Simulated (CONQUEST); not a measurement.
Crystal: CdO (Monteponite).

```
Cd O
1.0
     3.32269    0.00000    0.00000
     0.00000    3.32269    0.00000
     0.00000    0.00000    4.69900
Cd O
2 2
Direct
  0.49605 0.50700 0.49746
  0.99604 0.00700 0.99746
  0.49746 0.49736 0.99509
  0.99746 0.99736 0.49509
```

The cell isn't the ideal one: atoms moved at random, drawn with an rms of 0.05 Å.

Base run:

```yaml
Program: CONQUEST 1.3
Functional: PBE
Potentials_or_basis: PseudoDojo NC PBE, SZP, grid cutoff 150 Ha
k_mesh: 8 × 8 × 6
Occupations: fermi-dirac, width 0.05 eV
Spin: no spin polarisation
```

Its results: band gap on the k mesh none (metal or under the smearing width); pressure 13.7 GPa; largest force 0.158 eV/Å.

Question: The run is repeated on the same cell with these changes: potentials or basis from PseudoDojo NC PBE, SZP, grid cutoff 150 Ha to PseudoDojo NC PBE, DZP, grid cutoff 300 Ha. What comes out?

Answer: Band gap on the k mesh none (metal or under the smearing width); pressure 8.4 GPa; largest force 0.143 eV/Å.

Caveats: the basis of atomic orbitals isn't converged, which shifts pressures, moduli and gaps; the atomic basis is small (some runs); the box holds several primitive cells, so bands are folded and the points are those of the box's own zone (some runs).

Of two timed runs behind this (PBE single point), the shorter needed 48 s of wall time and the longer 99 s, on one thread of AMD EPYC 7B13 (Zen 3) or Intel Xeon 6975P-C (Granite Rapids). Launch command: `Conquest`. The hosts were shared with other jobs.
